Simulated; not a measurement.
**GaP: moving Ga off its site**

GaP, F-43m, a = 5.451 Å. The program: r2SCAN, PAW, 500 eV, Γ-centred 8×8×8 mesh on 2 atoms, Gaussian smearing 0.05 eV; no spin polarisation.

```xyz
2
Lattice="0.0000 2.7252 2.7252 2.7252 0.0000 2.7252 2.7252 2.7252 0.0000" Properties=species:S:1:pos:R:3 pbc="T T T"
Ga    0.0000    0.0000    0.0000
P     4.0879    4.0879    4.0879
```

Atom 1 (Ga) moves by x along the unit vector (0.707, -0.707, 0.000), with its periodic images; all else is held. y is the free energy of the cell over the start, F the force along the path summed over the moved atoms. Symmetry makes y even in x.

```
  x (Å) y (meV) F (eV/Å)
-0.1000    51.19      1.03
-0.0500    12.78      0.51
 0.0000     0.00      0.00
 0.0125     0.80     -0.13
 0.0250        ?         ?
 0.0375     7.19     -0.38
 0.0625    19.97     -0.64
 0.0750    28.77     -0.77
 0.0875    39.17     -0.90
```

**Question.** Fit y = c2 x² + c4 x⁴ to the energies of the other rows, give the force constant, and predict energy and force of the missing row.

**Answer.** Least squares on the rows shown. y = 5108.9 x² + 993.38 x⁴. The force constant is 2 c2 = 10.2 eV/Å² (for all images moving together, not for a lone atom). With two atoms in a cubic cell this is the optical mode at Γ without the LO field: ω = 521.5 √(2 c2/μ) = 360 cm⁻¹ for μ = 21.45 u. The force −dy/dx at the missing row is -0.26 eV/Å (computed -0.26). At x = 0.0250 the fit asked for gives 3.19 meV. The run gave 3.19 meV, the same to the digits shown.

The energy well for Ga against the P sublattice is almost perfectly harmonic: the quartic term adds very little even at the largest displacement, and the forces grow nearly in proportion to x. The stiffness comes from the directional, partly polar sp³ bonds. Along this path one Ga-P bond shortens and another lengthens, while the remaining two change length only to second order and mainly resist by bending. The odd contributions of the shortened and stretched bonds cancel, which leaves an even curve. The resulting 360 cm⁻¹ lies close to, and slightly below, the measured transverse optical mode of GaP, so the curvature of the bonding well is described realistically.

The small quartic term shouldn't be read as weak anharmonicity of the crystal. The tetrahedral site lacks inversion symmetry and allows a cubic term proportional to the product of the three Cartesian displacements, which vanishes on this line because one component stays zero. That term would appear along a bond direction, so phonon lifetimes and thermal shifts can't be judged from this scan.

Timing: 9 of the runs behind this (r2SCAN single point; inputs of 2 atoms) took 2.8 to 43 s of wall time each (median 31 s), on 1 to 2 threads of Arm Neoverse V1 or Intel Xeon at 2.5 GHz (Skylake/Cascade Lake). Launch command of the longest: `dft run input.yaml --threads 1 --pin off --max-ram 2560MiB --backend cpu --events-out ev --progress --plain --runs-dir out`. The hosts were shared, and the program was a development build.
